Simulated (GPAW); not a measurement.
The system is Si.

```
Si
1.0
     0.00000    2.72185    2.72185
     2.72185    0.00000    2.72185
     2.72185    2.72185    0.00000
Si
2
Direct
  0.50000 0.50000 0.50000
  0.75000 0.75000 0.75000
```

| Quantity | Value |
| --- | --- |
| Program | GPAW 26.7.0 |
| Task | relaxation of cell and atoms |
| Functional | LDA |
| Potentials or basis | the program's PAW data sets (release 1.2.1) made for this functional |
| Cutoff | 600 eV |
| Basis | pw |
| k mesh | 8 × 8 × 8 |
| Occupations | fermi-dirac, width 0.05 eV |
| Spin | no spin polarisation |

At the start: pressure -1.9 GPa; volume 20.16 Å³/atom.

Task: How do energy, volume and symmetry change on relaxing?

Result: Over 3 steps the energy falls by 2.5 meV/atom and the volume is 19.75 Å³/atom (-2.1 %); space group Fd-3m (No. 227, to 0.05 Å).

The path:
| step | energy change (eV) | largest force (eV/Å) | pressure (GPa) | volume (Å³) |
| --- | --- | --- | --- | --- |
| 1 | 0.0000 | 0.0000 | -1.91 | 40.33 |
| 2 | -0.0022 | 0.0000 | -1.45 | 40.12 |
| 3 | -0.0049 | 0.0000 | 0.04 | 39.49 |

Final structure:
```
Si
1.0
     0.00000    2.70292    2.70292
     2.70292    0.00000    2.70292
     2.70292    2.70292    0.00000
Si
2
Direct
  0.50000 0.50000 0.50000
  0.75000 0.75000 0.75000
```

Caveat: the real-space grid changes only in steps as the cell moves.

Run time: the LDA cell relaxation behind this (2 atoms in its input) took 23 s of wall time on one thread of Arm Neoverse V1. The host was shared with other jobs, which can slow a run.
